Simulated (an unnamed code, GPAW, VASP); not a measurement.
## SiC: 3 runs at one level of theory

```
Si C
1.0
     0.00000    2.17900    2.17900
     2.17900    0.00000    2.17900
     2.17900    2.17900    0.00000
Si C
1 1
Direct
  0.00000 0.00000 0.00000
  0.75000 0.75000 0.75000
```

Alike in all runs: task single point; functional PBE; k mesh 10 × 10 × 10; occupations gaussian, width 0.016 eV; no spin polarisation; no spin-orbit coupling. Pressure is positive in compression and, in plane waves, holds the error of the finite cutoff.

```csv
program and potentials,plane-wave cutoff (eV),notes,band gap (eV),pressure (GPa)
"VASP, PBE PAW files C, Si, 520 eV",520,-,1.36,3.21
"GPAW, GPAW PAW data sets (gpaw-data 1.2.1)",800,-,1.35,4.51
"unnamed code, all-electron LAPW, scalar-relativistic",-,-,?,?
```

Problem. Estimate from the other rows what the run with the unnamed code, all-electron LAPW, scalar-relativistic gave.

Solution. Band gap 1.36 eV; pressure 3.28 GPa. The other rows, which needn't bracket it: band gap 1.35 to 1.36; pressure 3.21 to 4.51.

Cost of the runs:

|  | VASP | GPAW | unnamed code |
| --- | --- | --- | --- |
| wall time | - | - | 14 s |
| run on | 1 core | 1 thread | 1 thread |
| processor | Intel Xeon 6975P-C (Granite Rapids) | Intel Xeon Platinum 8488C (Sapphire Rapids) | Intel Xeon at 2.5 GHz (Skylake/Cascade Lake) |
| launch command | `mpirun -np 1 vasp_std > vasp.out` | `OMP_NUM_THREADS=1 python run.py` | `dft run input.yaml --threads 1 --pin off --max-ram 3072MiB --backend cpu --events-out ev --progress --plain --runs-dir out` |

Each run was timed once on a shared host, so it is rough. A run may also have computed things that aren't shown. The unnamed code was a development build.
